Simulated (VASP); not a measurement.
Crystal: CaHBr.

```
Br Ca H
1.0
     3.85800    0.00000    0.00000
     0.00000    3.85800    0.00000
     0.00000    0.00000    7.91100
Br Ca H
2 2 2
Direct
  0.50000 0.00000 0.33000
  0.00000 0.50000 0.67000
  0.50000 0.00000 0.86000
  0.00000 0.50000 0.14000
  0.50000 0.50000 0.00000
  0.00000 0.00000 0.00000
```

Base run:

| Quantity | Value |
| --- | --- |
| Program | VASP 6.6.1 |
| Functional | HSE03 |
| Potentials or basis | VASP PAW PBE potentials, release 64 (Br, Ca_sv, H) |
| Cutoff | 520 eV |
| k mesh | 4 × 4 × 2 |
| Occupations | gaussian, width 0.02 eV |
| Spin | no spin polarisation |

Its results: band gap on the k mesh 4.63 eV, indirect (least direct gap 5.07 eV); pressure 1.2 GPa; largest force 1.255 eV/Å.

**Question.** The run is repeated on the same cell with these changes: functional from HSE03 to PBE0. What comes out?

**Answer.** Band gap on the k mesh 5.59 eV, indirect (least direct gap 6.01 eV); pressure 1.1 GPa; largest force 1.265 eV/Å.

Caveats: the PAW data sets were made with another functional, which shifts forces and pressure a little.

Wall-clock times with 6 atoms in the input: HSE03 band structure, 15 min; PBE0 band structure, 15 min. They ran on 4 MPI ranks of AMD EPYC 9R45 (Zen 5). Launch command: `mpirun -np 4 vasp_std > vasp.out`. This isn't a like-for-like benchmark. The hosts were shared with other jobs.
